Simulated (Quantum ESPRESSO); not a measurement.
# TlCl (P1) in Quantum ESPRESSO: convergence with smearing width

Aim: find how far smearing width must go before the results for TlCl settle, at PBE. This setting moves, with any that are tied to it; all else stays.

Program: Quantum ESPRESSO 7.5. These are calculated values, not measurements. Logs are shortened: lines on timing, memory, paths and dates and some standing lists are left out, and cuts for length are marked.

## Step 1: The cell of the first run

The typed cell holds 2 atoms: a = 3.834 Å, b = 3.834 Å, c = 3.834 Å, α = 90.00°, β = 90.00°, γ = 90.00°.

The cell isn't the ideal one: atoms moved at random, drawn with an rms of 0.02 Å.

## Step 2: With smearing width 0.5 eV

Input file pw.in:

```
&CONTROL
  calculation = 'scf'
  prefix = 'pwscf'
  outdir = './tmp'
  pseudo_dir = './pseudo'
  tprnfor = .true.
  tstress = .true.
  disk_io = 'nowf'
/
&SYSTEM
  ibrav = 0
  nat = 2
  ntyp = 2
  ecutwfc = 45
  ecutrho = 360
  nbnd = 16
  occupations = 'smearing'
  smearing = 'fd'
  degauss = 0.03674932
/
&ELECTRONS
  conv_thr = 4d-10
  electron_maxstep = 120
  mixing_beta = 0.5
/
ATOMIC_SPECIES
Tl   204.3800 tl_pbe_v1.2.uspp.F.UPF
Cl    35.4500 cl_pbe_v1.4.uspp.F.UPF
CELL_PARAMETERS angstrom
   3.8340000000    0.0000000000    0.0000000000
   0.0000000000    3.8340000000    0.0000000000
   0.0000000000    0.0000000000    3.8340000000
ATOMIC_POSITIONS crystal
Tl    -0.0032440000    0.0010660000    0.0032170000
Cl     0.4963340000    0.5003410000    0.4996690000
K_POINTS automatic
7 7 7 0 0 0
```

Potentials or basis: GBRV 1.5 PBE.

Run with:

```sh
$ OMP_NUM_THREADS=1 pw.x -in pw.in > pw.out
```

It took 65 s on 1 thread of Arm Neoverse V1, shared host; peak memory 0.26 GiB.

Results:

```
Free energy            : -2427.3022 eV
Pressure               : 1.2 GPa
Largest force          : 0.004 eV/Å
Band gap on the k mesh : 2.56 eV, direct
```

## Step 3: With smearing width 0.3 eV

Changes to pw.in since step 2:

```diff
@@ -18,3 +18,3 @@
   smearing = 'fd'
-  degauss = 0.03674932
+  degauss = 0.02204959
 /
```

Potentials or basis: GBRV 1.5 PBE.

Run with:

```sh
$ OMP_NUM_THREADS=1 pw.x -in pw.in > pw.out
```

Wall time 64 s (1 thread of Arm Neoverse V1, shared host); peak memory 0.26 GiB.

What came out:

- Free energy: -2427.2679 eV
- Pressure: 1.1 GPa
- Largest force: 0.004 eV/Å
- Band gap on the k mesh: 2.54 eV, direct

## Step 4: With smearing width 0.2 eV

Changes to pw.in since step 3:

```diff
@@ -18,3 +18,3 @@
   smearing = 'fd'
-  degauss = 0.02204959
+  degauss = 0.01469973
 /
```

Run with:

```sh
$ OMP_NUM_THREADS=1 pw.x -in pw.in > pw.out
```

Run time: 64 s. Hardware: 1 thread of Arm Neoverse V1, shared host; peak memory 0.26 GiB.

What came out:

| Quantity | Value |
| --- | --- |
| Free energy | -2427.2661 eV |
| Pressure | 1.1 GPa |
| Largest force | 0.004 eV/Å |
| Band gap on the k mesh | 2.54 eV, direct |

## Step 5: With smearing width 0.136 eV

Changes to pw.in since step 4:

```diff
@@ -18,3 +18,3 @@
   smearing = 'fd'
-  degauss = 0.01469973
+  degauss = 0.00999582
 /
```

Run with:

```sh
$ OMP_NUM_THREADS=1 pw.x -in pw.in > pw.out
```

Wall time 64 s (1 thread of Arm Neoverse V1, shared host); peak memory 0.26 GiB.

What came out:

```
Free energy            : -2427.2660 eV
Pressure               : 1.1 GPa
Largest force          : 0.004 eV/Å
Band gap on the k mesh : 2.54 eV, direct
```

## Step 6: With smearing width 0.1 eV

Changes to pw.in since step 5:

```diff
@@ -18,3 +18,3 @@
   smearing = 'fd'
-  degauss = 0.00999582
+  degauss = 0.00734986
 /
```

Potentials or basis: GBRV 1.5 PBE.

Run with:

```sh
$ OMP_NUM_THREADS=1 pw.x -in pw.in > pw.out
```

Run time: 64 s. Hardware: 1 thread of Arm Neoverse V1, shared host; peak memory 0.26 GiB.

It converged, with:

```yaml
Free_energy: -2427.2660 eV
Pressure: 1.1 GPa
Largest_force: 0.004 eV/Å
Band_gap_on_the_k_mesh: 2.54 eV, direct
```

## Step 7: With smearing width 0.05 eV

Changes to pw.in since step 6:

```diff
@@ -18,3 +18,3 @@
   smearing = 'fd'
-  degauss = 0.00734986
+  degauss = 0.00367493
 /
```

Run with:

```sh
$ OMP_NUM_THREADS=1 pw.x -in pw.in > pw.out
```

It took 63 s on 1 thread of Arm Neoverse V1, shared host; peak memory 0.26 GiB.

Results (log left out):

```
Free energy            : -2427.2660 eV
Pressure               : 1.1 GPa
Largest force          : 0.004 eV/Å
Band gap on the k mesh : 2.54 eV, direct
```

## Step 8: With smearing width 0.025 eV

Changes to pw.in since step 7:

```diff
@@ -18,3 +18,3 @@
   smearing = 'fd'
-  degauss = 0.00367493
+  degauss = 0.00183747
 /
```

Run with:

```sh
$ OMP_NUM_THREADS=1 pw.x -in pw.in > pw.out
```

It took 64 s on 1 thread of Arm Neoverse V1, shared host; peak memory 0.26 GiB.

The run converged. Its results:

- Free energy: -2427.2660 eV
- Pressure: 1.1 GPa
- Largest force: 0.004 eV/Å
- Band gap on the k mesh: 2.54 eV, direct

## Step 9: With smearing width 0.01 eV

Changes to pw.in since step 8:

```diff
@@ -18,3 +18,3 @@
   smearing = 'fd'
-  degauss = 0.00183747
+  degauss = 0.00073499
 /
```

Potentials or basis: GBRV 1.5 PBE.

Run with:

```sh
$ OMP_NUM_THREADS=1 pw.x -in pw.in > pw.out
```

pw.out:

```text
This program is part of the open-source Quantum ESPRESSO suite
     for quantum simulation of materials; please cite
[... 6 lines left out ...]
     --------------------
     sticks:   dense  smooth     PW     G-vecs:    dense   smooth      PW
     Sum        1489     749    221                43819    15515    2517

     Using Slab Decomposition

     bravais-lattice index     =            0
     lattice parameter (alat)  =       7.2452  a.u.
     unit-cell volume          =     380.3233 (a.u.)^3
     number of atoms/cell      =            2
     number of atomic types    =            2
     number of electrons       =        20.00
     number of Kohn-Sham states=           16
     kinetic-energy cutoff     =      45.0000  Ry
     charge density cutoff     =     360.0000  Ry
     scf convergence threshold =      4.0E-10
     mixing beta               =       0.5000
     number of iterations used =            8  plain     mixing
     Exchange-correlation=  SLA  PW   PBX  PBC
                           (   1   4   3   4   0   0   0)

     celldm(1)=   7.245210  celldm(2)=   0.000000  celldm(3)=   0.000000
     celldm(4)=   0.000000  celldm(5)=   0.000000  celldm(6)=   0.000000

     crystal axes: (cart. coord. in units of alat)
               a(1) = (   1.000000   0.000000   0.000000 )
               a(2) = (   0.000000   1.000000   0.000000 )
               a(3) = (   0.000000   0.000000   1.000000 )

     reciprocal axes: (cart. coord. in units 2 pi/alat)
               b(1) = (  1.000000  0.000000  0.000000 )
               b(2) = (  0.000000  1.000000  0.000000 )
               b(3) = (  0.000000  0.000000  1.000000 )

     PseudoPot. # 1 for Tl read from file:
     tl_pbe_v1.2.uspp.F.UPF
     Pseudo is Ultrasoft + core correction, Zval = 13.0
     Generated by new atomic code, or converted to UPF format
     Using radial grid of  899 points,  6 beta functions with:
                l(1) =   0
                l(2) =   0
                l(3) =   1
[... 27 lines left out ...]

     site n.     atom                  positions (alat units)
         1        Tl     tau(   1) = (  -0.0032440   0.0010660   0.0032170  )
         2        Cl     tau(   2) = (   0.4963340   0.5003410   0.4996690  )

     number of k points=   172  Fermi-Dirac smearing, width (Ry)=  0.0007

     Number of k-points >= 100: set verbosity='high' to print them.

     Dense  grid:    43819 G-vectors     FFT dimensions: (  45,  45,  45)

     Smooth grid:    15515 G-vectors     FFT dimensions: (  32,  32,  32)

     Check: negative core charge=   -0.000002

     Initial potential from superposition of free atoms

     starting charge      19.9951, renormalised to      20.0000

     negative rho (up, down):  6.429E-02 0.000E+00
     Starting wfcs are   13 randomized atomic wfcs +    3 random wfcs

     Self-consistent Calculation

     iteration #  1     ecut=    45.00 Ry     beta= 0.50
     Davidson diagonalization with overlap
     ethr =  1.00E-02,  avg # of iterations =  5.9

     Threshold (ethr) on eigenvalues was too large:
     Diagonalizing with lowered threshold

     Davidson diagonalization with overlap
     ethr =  4.37E-04,  avg # of iterations =  2.5

     negative rho (up, down):  6.440E-02 0.000E+00
[... 19 lines left out ...]
     total energy              =    -178.40065923 Ry
     estimated scf accuracy    <       0.00078102 Ry

     iteration #  4     ecut=    45.00 Ry     beta= 0.50
     Davidson diagonalization with overlap
     c_bands:  1 eigenvalues not converged
     ethr =  3.91E-06,  avg # of iterations =  5.2

     negative rho (up, down):  6.320E-02 0.000E+00

     total energy              =    -178.40075031 Ry
     estimated scf accuracy    <       0.00002062 Ry
[... 37 lines left out ...]
     iteration #  9     ecut=    45.00 Ry     beta= 0.50
     Davidson diagonalization with overlap
     ethr =  1.01E-10,  avg # of iterations =  2.0

     negative rho (up, down):  6.314E-02 0.000E+00

     End of self-consistent calculation

     Number of k-points >= 100: set verbosity='high' to print the bands.

     the Fermi energy is     6.9825 ev

!    total energy              =    -178.40076172 Ry
     estimated scf accuracy    <          1.9E-10 Ry
     smearing contrib. (-TS)   =       0.00000000 Ry
     internal energy E=F+TS    =    -178.40076172 Ry

     The total energy is F=E-TS. E is the sum of the following terms:
     one-electron contribution =     -29.56714791 Ry
     hartree contribution      =      28.19577723 Ry
     xc contribution           =     -71.51441844 Ry
     ewald contribution        =    -105.51497260 Ry

     convergence has been achieved in   9 iterations

     negative rho (up, down):  6.314E-02 0.000E+00

     Forces acting on atoms (cartesian axes, Ry/au):

     atom    1 type  1   force =    -0.00001065   -0.00002999   -0.00014162
     atom    2 type  2   force =     0.00001065    0.00002999    0.00014162

     Total force =     0.000205     Total SCF correction =     0.000001

     Computing stress (Cartesian axis) and pressure

     negative rho (up, down):  6.314E-02 0.000E+00
          total   stress  (Ry/bohr**3)                   (kbar)     P=       11.29
   0.00007671   0.00000000   0.00000001           11.28        0.00        0.00
   0.00000000   0.00007672   0.00000002            0.00       11.29        0.00
   0.00000001   0.00000002   0.00007673            0.00        0.00       11.29

=------------------------------------------------------------------------------=
   JOB DONE.
=------------------------------------------------------------------------------=
```

Wall time 67 s (1 thread of Arm Neoverse V1, shared host); peak memory 0.26 GiB.

What came out:

```
Free energy            : -2427.2660 eV
Pressure               : 1.1 GPa
Largest force          : 0.004 eV/Å
Band gap on the k mesh : 2.54 eV, direct
```

## Step 10: Summary

```tsv
smearing width	energy less the tightest run, at zero smearing (meV/atom)	pressure (GPa)	gap on the mesh (eV)	SCF cycles	CPU time (s)	peak memory (GiB)
0.5 eV	27.00	1.18	2.563	9	65	0.26
0.3 eV	2.20	1.13	2.545	9	64	0.26
0.2 eV	0.14	1.13	2.543	9	64	0.26
0.136 eV	0.00	1.13	2.543	9	64	0.26
0.1 eV	0.00	1.13	2.543	9	64	0.26
0.05 eV	0.00	1.13	2.543	9	63	0.26
0.025 eV	0.00	1.13	2.543	9	64	0.26
0.01 eV	0.00	1.13	2.543	9	67	0.26
```

Against the tightest run, the energy stays within 1 meV/atom from 0.2 eV on; the pressure stays within 0.1 GPa from 0.5 eV on; the gap on the mesh stays within 0.01 eV from 0.3 eV on. The tightest run that finished is the yardstick and may itself not be fully converged.

Caveats: spin-orbit coupling is left out, which as a rule narrows the gap of such compounds by several tenths of an eV; an odd mesh through Γ misses points on the zone boundary, where band edges often lie.
